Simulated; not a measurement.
A plane-wave DFT run (scalar-relativistic PAW potentials unless the input names others): input and command.

```yaml
crystal:
  lattice:
    - [3.5529886953, -2.0503147174, 0.0]
    - [3.5529886953, 2.0503147174, 0.0]
    - [-0.0098511202, 0.0, 10.1319050069]
  atoms:
    - { symbol: Cd, position: [0.63985669, 0.36014331, 0.0] }
    - { symbol: Cd, position: [0.99995486, 0.63965611, 0.33342337] }
    - { symbol: Cd, position: [0.36034389, 4.514e-05, 0.66657663] }
    - { symbol: S, position: [0.74060765, 0.25939235, 0.5] }
    - { symbol: S, position: [0.99987467, 0.7408834, 0.83334613] }
    - { symbol: S, position: [0.2591166, 0.00012533, 0.16665387] }
basis:
  ecutwfc: 420
kpoints:
  mp_grid: { grid: [10, 10, 4] }
hamiltonian:
  xc: pbe
scf:
  max_iter: 100
output:
  forces: true
  eigenvalues: true
  stress: true
```

```bash
dft run input.yaml --threads 1 --pin off --max-ram 1331MiB --backend cpu --events-out ev --progress --plain --runs-dir out
```

What is wrong with this input?

The program refuses it, because of no occupation method (scf.occupations: {"method": "gaussian", "width": 0.01} → not typed). With the sound run's settings it is accepted.

Abridged log:
```
Error: YAML parse error: `scf.occupations.method` is required: fixed only where the cell keeps a band gap throughout the run, explicit beside scf.occupations.values (under evaluate: without them), else a smearing such as fermi_dirac (scf.occupations.width is optional; its entry in the input reference gives the default)
```